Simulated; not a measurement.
**Structures of Sr2CdPt2: which is lowest?**

Plane-wave DFT with scalar-relativistic PAW potentials, cutoff 420 eV, Γ-centred meshes chosen by cell and gap, Gaussian smearing with energies taken to zero width. Every cell was relaxed (cell and atoms) in a run of its own, within the symmetry of its start. Functional: PBE.

Relaxed structures (starts from databases or built by putting these elements on another compound's sites):
A. Immm, 5 atoms in the computed cell, a = 4.581 Å, b = 6.031 Å, c = 9.226 Å; sites (symmetry × multiplicity) Sr mm2 × 4, Cd mmm × 2, Pt m2m × 4; start: database
B. I4/mmm, 5 atoms in the computed cell, a = 3.898 Å, c = 18.579 Å; sites (symmetry × multiplicity) Sr 4mm × 4, Cd 4/mmm × 2, Pt -4m2 × 4; start: built

Problem. Rank them by energy. Could pressure change the order?

Solution.
| structure | group | E − E(lowest) (meV/atom) | V (Å³/atom) | gap on mesh (eV) |
| --- | --- | --- | --- | --- |
| A | Immm | 0.0 | 25.49 | 0.00 |
| B | I4/mmm | 331 | 28.23 | 0.00 |

A is lowest, 331 meV/atom under B. The lowest is also the densest of these, so pressure wouldn't bring one of the others in at first order. Other structures may lie lower than all of these, and vibrations aren't counted.

Spin-orbit coupling is left out, which matters for the bands of heavy elements.

Run times: of two timed runs behind this (PBE cell relaxation; inputs of 5 atoms), the shorter needed 6 min of wall time and the longer 10 min, on one thread of Arm Neoverse V1. Launch command: `dft run input.yaml --threads 1 --pin off --max-ram 2560MiB --backend cpu --events-out ev --progress --plain --runs-dir out`. The hosts were shared, so the times are rough. The program was a development build.
